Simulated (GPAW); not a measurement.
# TePt (P6_3/mmc) in GPAW: a series of runs

One crystal, TePt, is run at these levels: PBEsol; tasks: relaxation of cell and atoms.

Everything below comes from runs of GPAW 26.7.0. Logs are shortened: lines on timing, memory, paths and dates and some standing lists are left out, and cuts for length are marked. The log counts tension as positive stress, the text compression.

## Step 1: Starting point

Symmetry: P6_3/mmc, No. 194, hexagonal system. Conventional cell: a = 4.263 Å, b = 4.263 Å, c = 5.662 Å, α = 90.00°, β = 90.00°, γ = 120.00°. Around Pt (site symmetry -3m) lie 2 Pt at 2.83 Å and 6 Te at 2.84 Å. Te (site symmetry -6m2) is surrounded by 6 Pt at 2.84 Å.

Measurements of this composition are mostly on another form, of space group No. 166.

## Step 2: Relaxation of cell and atoms, PBEsol, target pressure 20 GPa, at which the enthalpy is minimised

run.py

```python
from ase import Atoms
from ase.filters import FrechetCellFilter
from ase.io import write
from ase.optimize import BFGS
from ase.units import GPa
from gpaw import GPAW, PW, setup_paths

setup_paths.insert(0, '.')

atoms = Atoms(['Pt', 'Pt', 'Te', 'Te'],
              cell=[[4.2628798384, 0.0, 0.0],
                    [-2.1314399192, 3.6917622333, 0.0],
                    [0.0, 0.0, 5.661771]],
              scaled_positions=[[0.0, 0.0, 0.0],
                                [0.0, 0.0, 0.5],
                                [0.3333333333, 0.6666666667, 0.25],
                                [0.6666666667, 0.3333333333, 0.75]],
              pbc=True)

calc = GPAW(mode=PW(600),
            xc='PBEsol',
            kpts={'size': (5, 5, 3), 'gamma': True},
            occupations={'name': 'fermi-dirac', 'width': 0.05},
            nbands=39,
            convergence={'density': 1e-05, 'forces': 0.0001},
            maxiter=150,
            txt='gpaw.txt')
atoms.calc = calc
opt = BFGS(FrechetCellFilter(atoms, scalar_pressure=20 * GPa), trajectory='relax.traj', logfile='-')
done = opt.run(fmax=0.02, steps=60)
calc.write('gs.gpw')
write('result.traj', atoms)
print('Converged:', done)
print('Cell:', atoms.cell.cellpar().round(4))
print('Volume:', round(atoms.get_volume(), 4))
print(atoms.get_scaled_positions().round(5))
```

Potentials or basis: PAW data sets generated in the run's folder for this functional, pw.

Run with:

```console
$ gpaw-setup -f PBEsol Pt Te
$ OMP_NUM_THREADS=1 python run.py
```

gpaw.txt:

```text
__  _  _
 | _ |_)|_||  |
 |__||  | ||/\| - 26.7.0

Input parameters:
  mode=PW(ecut=600.0),
  convergence={'density': 1e-05, 'forces': 0.0001},
  kpts=MonkhorstPack(size=(5, 5, 3), gamma=True),
  maxiter=150,
  nbands=39,
  occupations=Occupations(name='fermi-dirac', width=0.05),
  xc=XC(name='PBEsol')

Diagonalizing LCAO Hamiltonian
Converting LCAO to pw mode

             Te

       PtTe

       Pt

Atoms  # Å, Bohr magnetons
|   | symbol |         x |        y |        z |    initial magnetic moments |
|---|--------|-----------|----------|----------|-----------------------------|
| 0 |     Pt |  0.000000 | 0.000000 | 0.000000 | ( 0.0000,  0.0000,  0.0000) |
| 1 |     Pt |  0.000000 | 0.000000 | 2.830885 | ( 0.0000,  0.0000,  0.0000) |
| 2 |     Te | -0.000000 | 2.461175 | 1.415443 | ( 0.0000,  0.0000,  0.0000) |
| 3 |     Te |  2.131440 | 1.230587 | 4.246328 | ( 0.0000,  0.0000,  0.0000) |

Unit cell  # Å
| periodic |         x |        y |        z |  lengths |     angles |
|----------|-----------|----------|----------|----------|------------|
|      yes |  4.262880 | 0.000000 | 0.000000 | 4.262880 |  90.000000 |
|      yes | -2.131440 | 3.691762 | 0.000000 | 4.262880 |  90.000000 |
|      yes |  0.000000 | 0.000000 | 5.661771 | 5.661771 | 120.000000 |

Number of symmetries: 12
Symmetry operations  # r_c * U_cc + t_c -> r_c
|    | kind |            matrix            |
|----|------|------------------------------|
|  0 |  σ   |  1, 1, 0,  0,-1, 0,  0, 0, 1 |
|  1 |  S6  |  1, 1, 0, -1, 0, 0,  0, 0,-1 |
|  2 |  E   |  1, 0, 0,  0, 1, 0,  0, 0, 1 |
|  3 |  C2  |  1, 0, 0, -1,-1, 0,  0, 0,-1 |
|  4 |  C2  |  0, 1, 0,  1, 0, 0,  0, 0,-1 |
|  5 |  C3  |  0, 1, 0, -1,-1, 0,  0, 0, 1 |
|  6 |  S6  |  0,-1, 0,  1, 1, 0,  0, 0,-1 |
|  7 |  σ   |  0,-1, 0, -1, 0, 0,  0, 0, 1 |
|  8 |  σ   | -1, 0, 0,  1, 1, 0,  0, 0, 1 |
|  9 |  i   | -1, 0, 0,  0,-1, 0,  0, 0,-1 |
| 10 |  C3  | -1,-1, 0,  1, 0, 0,  0, 0, 1 |
| 11 |  C2  | -1,-1, 0,  0, 1, 0,  0, 0,-1 |
[... 126 lines left out ...]
convergence criteria:
- Maximum integral of absolute [dens]ity change: 1e-05 electrons / valence electron
- Maximum change in the atomic [forces] across last 2 cycles: 0.0001 eV/Ang OR
Maximum error relative to the maximum force is below inf
- Maximum [total energy] change in last 3 cyles: 0.0005 eV / valence electron
- Maximum integral of absolute [eigenst]ate change: 4e-08 eV^2 / valence electron
maximum number of iterations: 150

SCF iterations
|iter     | |      energy | eigst |  dens |force |
|---------|-|-------------|-------|-------|------|
|iter:   1| |  -22.798666 | +0.52 |       |      |
|iter:   2| |  -22.987147 | -1.38 | -1.29 |      |
|iter:   3| |-125302.475284 | +4.81 | -1.28 |      |
|iter:   4| |    2.589836 | +2.76 | +1.14 |      |
|iter:   5| |  -21.633310 | +0.68 | -0.79 |      |
|iter:   6| |  -22.594139 | -0.91 | -1.81 |      |
|iter:   7| |  -22.598555 | -2.66 | -2.10 |      |
|iter:   8| |  -22.592948c| -3.65 | -2.24 |      |
|iter:   9| |  -22.593892c| -4.13 | -2.65 |      |
|iter:  10| |  -22.593004c| -4.88 | -2.77 |      |
|iter:  11| |  -22.592961c| -5.88 | -3.33 |      |
|iter:  12| |  -22.592946c| -6.02 | -3.59 |      |
|iter:  13| |  -22.592946c| -7.78c| -4.15 |      |
|iter:  14| |  -22.592941c| -7.83c| -4.35 |      |
|iter:  15| |  -22.592942c| -8.49c| -5.16c|      |
|iter:  16| |  -22.592942c| -8.92c| -5.56c|-3.91 |
|iter:  17| |  -22.592942c| -9.48c| -6.08c|-4.07c|
[... 315 lines left out ...]
       PtTe

       Pt

Atoms  # Å, Bohr magnetons
|   | symbol |         x |         y |         z |    initial magnetic moments |
|---|--------|-----------|-----------|-----------|-----------------------------|
| 0 |     Pt | -0.000000 | -0.000000 | -0.000000 | ( 0.0000,  0.0000,  0.0000) |
| 1 |     Pt |  0.000000 | -0.000000 |  2.663048 | ( 0.0000,  0.0000,  0.0000) |
| 2 |     Te | -0.000000 |  2.315303 |  1.331524 | ( 0.0000,  0.0000,  0.0000) |
| 3 |     Te |  2.005111 |  1.157652 |  3.994573 | ( 0.0000,  0.0000,  0.0000) |

Unit cell  # Å
| periodic |         x |         y |         z |  lengths |     angles |
|----------|-----------|-----------|-----------|----------|------------|
|      yes |  4.010223 | -0.000000 |  0.000000 | 4.010223 |  90.000000 |
|      yes | -2.005111 |  3.472955 | -0.000000 | 4.010223 |  90.000000 |
|      yes |  0.000000 | -0.000000 |  5.326097 | 5.326097 | 120.000000 |
[... 213 lines left out ...]
Stress tensor  # eV/Ang^3
|         x |         y |         z |
|-----------|-----------|-----------|
| -0.162719 |  0.000000 |  0.000000 |
|  0.000000 | -0.162719 |  0.000000 |
|  0.000000 |  0.000000 | -0.173581 |

Forces  # eV/Ang
|        x |       y |        z |
|----------|---------|----------|
| -0.00000 | 0.00000 |  0.00000 |  # Pt   0
|  0.00000 | 0.00000 |  0.00000 |  # Pt   1
|  0.00000 | 0.00000 |  0.00001 |  # Te   2
|  0.00000 | 0.00000 | -0.00001 |  # Te   3

Interpolating wave functions to new cell

             Te

       PtTe
[... 498 lines left out ...]
Atoms  # Å, Bohr magnetons
|   | symbol |         x |         y |        z |    initial magnetic moments |
|---|--------|-----------|-----------|----------|-----------------------------|
| 0 |     Pt | -0.000000 | -0.000000 | 0.000000 | ( 0.0000,  0.0000,  0.0000) |
| 1 |     Pt |  0.000000 |  0.000000 | 2.689607 | ( 0.0000,  0.0000,  0.0000) |
| 2 |     Te | -0.000000 |  2.334595 | 1.344804 | ( 0.0000,  0.0000,  0.0000) |
| 3 |     Te |  2.021818 |  1.167297 | 4.034411 | ( 0.0000,  0.0000,  0.0000) |

Unit cell  # Å
| periodic |         x |        y |         z |  lengths |     angles |
|----------|-----------|----------|-----------|----------|------------|
|      yes |  4.043636 | 0.000000 | -0.000000 | 4.043636 |  90.000000 |
|      yes | -2.021818 | 3.501892 |  0.000000 | 4.043636 |  90.000000 |
|      yes |  0.000000 | 0.000000 |  5.379215 | 5.379215 | 120.000000 |

Number of symmetries: 12
Symmetry operations  # r_c * U_cc + t_c -> r_c
|    | kind |            matrix            |
|----|------|------------------------------|
|  0 |  σ   |  1, 1, 0,  0,-1, 0,  0, 0, 1 |
|  1 |  S6  |  1, 1, 0, -1, 0, 0,  0, 0,-1 |
|  2 |  E   |  1, 0, 0,  0, 1, 0,  0, 0, 1 |
|  3 |  C2  |  1, 0, 0, -1,-1, 0,  0, 0,-1 |
|  4 |  C2  |  0, 1, 0,  1, 0, 0,  0, 0,-1 |
|  5 |  C3  |  0, 1, 0, -1,-1, 0,  0, 0, 1 |
|  6 |  S6  |  0,-1, 0,  1, 1, 0,  0, 0,-1 |
|  7 |  σ   |  0,-1, 0, -1, 0, 0,  0, 0, 1 |
|  8 |  σ   | -1, 0, 0,  1, 1, 0,  0, 0, 1 |
|  9 |  i   | -1, 0, 0,  0,-1, 0,  0, 0,-1 |
| 10 |  C3  | -1,-1, 0,  1, 0, 0,  0, 0, 1 |
| 11 |  C2  | -1,-1, 0,  0, 1, 0,  0, 0,-1 |
[... 439 lines left out ...]
Stress tensor  # eV/Ang^3
|         x |         y |         z |
|-----------|-----------|-----------|
| -0.126082 |  0.000000 |  0.000000 |
|  0.000000 | -0.126082 |  0.000000 |
|  0.000000 |  0.000000 | -0.129419 |

Forces  # eV/Ang
|        x |       y |        z |
|----------|---------|----------|
| -0.00000 | 0.00000 |  0.00000 |  # Pt   0
| -0.00000 | 0.00000 |  0.00000 |  # Pt   1
| -0.00000 | 0.00000 | -0.00005 |  # Te   2
| -0.00000 | 0.00000 |  0.00005 |  # Te   3

Interpolating wave functions to new cell

             Te

       PtTe
[... 480 lines left out ...]
Forces  # eV/Ang
|        x |        y |        z |
|----------|----------|----------|
|  0.00000 | -0.00000 |  0.00000 |  # Pt   0
| -0.00000 | -0.00000 |  0.00000 |  # Pt   1
| -0.00000 |  0.00000 |  0.00002 |  # Te   2
|  0.00000 |  0.00000 | -0.00002 |  # Te   3

# Writing to gs.gpw (mode='')
```

stdout:

```text
Step          Energy          fmax
BFGS:    0      -11.486968        3.589371
BFGS:    1      -11.975406        2.824235
BFGS:    2      -12.633130        0.904064
BFGS:    3      -12.673841        0.161167
BFGS:    4      -12.674913        0.087260
BFGS:    5      -12.675125        0.096071
BFGS:    6      -12.675952        0.087261
BFGS:    7      -12.676297        0.044891
BFGS:    8      -12.676404        0.008303
Converged: True
Cell: [  4.0332   4.0332   5.4062  90.      90.     120.    ]
Volume: 76.16
[[0.      0.      0.     ]
 [0.      0.      0.5    ]
 [0.33333 0.66667 0.25   ]
 [0.66667 0.33333 0.75   ]]
```

Run time: 1.9 min. Hardware: 1 thread of Intel Xeon 6975P-C (Granite Rapids), shared host; peak memory 0.26 GiB.

What came out:

```
Free energy                                            : -22.1835 eV
Relaxed volume                                         : 19.04 Å³/atom
Relaxed cell                                           : a = 4.033 Å, b = 4.033 Å, c = 5.406 Å, α = 90.00°, β = 90.00°, γ = 120.00°
Space group after relaxing (to 0.05 Å)                 : P6_3/mmc (No. 194)
Energy change on relaxing (the enthalpy is what falls) : +105.4 meV/atom
Ionic steps                                            : 9
Pressure after relaxing                                : 20.1 GPa
Band gap on the k mesh                                 : none (metal or under the smearing width)
```

The path:
```csv
step,energy change (eV),largest force (eV/Å),pressure (GPa),volume (Å³)
1,0.0000,0.0000,-5.64,89.10
2,-0.0725,0.0000,-1.09,85.76
3,0.7127,0.0000,26.65,74.18
4,0.3801,0.0000,19.04,76.52
5,0.4168,0.0000,19.96,76.22
6,0.4221,0.0000,20.09,76.17
7,0.4341,0.0000,20.38,76.07
8,0.4302,0.0000,20.28,76.09
9,0.4217,0.0000,20.07,76.16
```

Final structure:
```
Pt Te
1.0
     4.03323    0.00000    0.00000
    -2.01662    3.49288    0.00000
     0.00000    0.00000    5.40617
Pt Te
2 2
Direct
  0.00000 0.00000 0.00000
  0.00000 0.00000 0.50000
  0.33333 0.66667 0.25000
  0.66667 0.33333 0.75000
```

Levels at points of the mesh, in eV from the Fermi level:
```
           k point  band 19  band 20  band 21  band 22  band 23  band 24  band 25  band 26
(0.00, 0.00, 0.00)    -2.00    -2.00     0.05     0.42     1.25     2.49     2.49     2.51
```

Caveat: the k mesh is coarse (spacing up to 0.37 Å⁻¹), so the values aren't converged; the real-space grid changes only in steps as the cell moves. Spin-orbit coupling is left out, which matters for the levels of Pt, Te.

## Step 3: Relaxation of cell and atoms, PBEsol, target pressure 30 GPa, at which the enthalpy is minimised

run.py, as its differences from that of step 2:

```diff
@@ -28,3 +28,3 @@
 atoms.calc = calc
-opt = BFGS(FrechetCellFilter(atoms, scalar_pressure=20 * GPa), trajectory='relax.traj', logfile='-')
+opt = BFGS(FrechetCellFilter(atoms, scalar_pressure=30 * GPa), trajectory='relax.traj', logfile='-')
 done = opt.run(fmax=0.02, steps=60)
```

Potentials or basis: PAW data sets generated in the run's folder for this functional, pw.

Run with:

```console
$ gpaw-setup -f PBEsol Pt Te
$ OMP_NUM_THREADS=1 python run.py
```

Wall time 1.7 min (1 thread of Intel Xeon 6975P-C (Granite Rapids), shared host); peak memory 0.27 GiB.

It converged, with:

* Free energy: -21.7236 eV
* Relaxed volume: 18.30 Å³/atom
* Relaxed cell: a = 3.977 Å, b = 3.977 Å, c = 5.345 Å, α = 90.00°, β = 90.00°, γ = 120.00°
* Space group after relaxing (to 0.05 Å): P6_3/mmc (No. 194)
* Energy change on relaxing (the enthalpy is what falls): +220.2 meV/atom
* Ionic steps: 8
* Pressure after relaxing: 30.1 GPa
* Band gap on the k mesh: none (metal or under the smearing width)

Step by step:
| step | energy change (eV) | largest force (eV/Å) | pressure (GPa) | volume (Å³) |
| --- | --- | --- | --- | --- |
| 1 | 0.0000 | 0.0000 | -5.64 | 89.10 |
| 2 | -0.0734 | 0.0000 | 0.95 | 84.50 |
| 3 | 0.9738 | 0.0000 | 31.96 | 72.75 |
| 4 | 0.8582 | 0.0000 | 29.66 | 73.35 |
| 5 | 0.8695 | 0.0000 | 29.89 | 73.28 |
| 6 | 0.8988 | 0.0001 | 30.48 | 73.12 |
| 7 | 0.8951 | 0.0000 | 30.39 | 73.13 |
| 8 | 0.8810 | 0.0000 | 30.10 | 73.21 |

Final structure:
```cif
data_structure
_symmetry_space_group_name_H-M 'P 1'
_symmetry_Int_Tables_number 1
_cell_length_a 3.9769
_cell_length_b 3.9769
_cell_length_c 5.3446
_cell_angle_alpha 90.000
_cell_angle_beta 90.000
_cell_angle_gamma 120.000
_cell_volume 73.21
loop_
_atom_site_label
_atom_site_type_symbol
_atom_site_fract_x
_atom_site_fract_y
_atom_site_fract_z
_atom_site_occupancy
Pt1 Pt 0.00000 0.00000 0.00000 1
Pt2 Pt 0.00000 0.00000 0.50000 1
Te1 Te 0.33333 0.66667 0.25000 1
Te2 Te 0.66667 0.33333 0.75000 1
```

Levels at points of the mesh, in eV from the Fermi level:
| k point | band 18 | band 19 | band 20 | band 21 | band 22 | band 23 | band 24 | band 25 | band 26 | band 27 |
| --- | --- | --- | --- | --- | --- | --- | --- | --- | --- | --- |
| (0.00, 0.00, 0.00) | -2.74 | -2.08 | -2.08 | 0.05 | 0.44 | 1.12 | 2.64 | 2.64 | 2.88 | 4.23 |

Caveat: the k mesh is coarse (spacing up to 0.37 Å⁻¹), so the values aren't converged; the real-space grid changes only in steps as the cell moves; the volume moved by over 15 % at a fixed basis, so the end points are rough. Spin-orbit coupling is left out, which matters for the levels of Pt, Te.
